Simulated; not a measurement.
Crystal: CuO (Tenorite).

```xyz
4
Lattice="2.3447 -1.7134 0.0000 2.3447 1.7134 0.0000 -0.8606 0.0000 5.0594" Properties=species:S:1:pos:R:3 pbc="T T T"
Cu    0.7420   -0.8457    2.5297
Cu    1.1723    0.8457    0.0000
O     1.6421    0.2841    3.8133
O     2.0724   -0.2841    1.2836
```

Base run:

* Program: an electronic-structure code
* Functional: PBEsol
* Potentials or basis: built-in PAW
* Cutoff: 420 eV (not typed: the program's choice for these potentials)
* k mesh: 10 × 10 × 5
* Occupations: fermi-dirac, width 0.05 eV
* Spin: no spin polarisation
* Hubbard terms: Cu d U = 4 eV

Its results: band gap on the k mesh none (metal or under the smearing width); pressure -0.8 GPa; largest force 0.777 eV/Å.

**Question.** The run is repeated on the same cell with these changes: hubbard terms from Cu d U = 4 eV to Cu d U = 6 eV. What comes out?

**Answer.** Band gap on the k mesh none (metal or under the smearing width); pressure 0.4 GPa; largest force 0.805 eV/Å.

Caveats: the run has no spin polarisation; U without spin polarisation on a metal has little footing; the PAW data sets come from PBE, with cores solved anew for the run's functional, which leaves a small shift of forces and pressure.

Time and hardware: of two timed runs behind this (PBEsol+U band structure; inputs of 4 atoms), the shorter needed 18 s of wall time and the longer 20 s, on 2 threads of Intel Xeon Platinum 8259CL (Skylake/Cascade Lake). The hosts were shared with other jobs. The program was a development build.
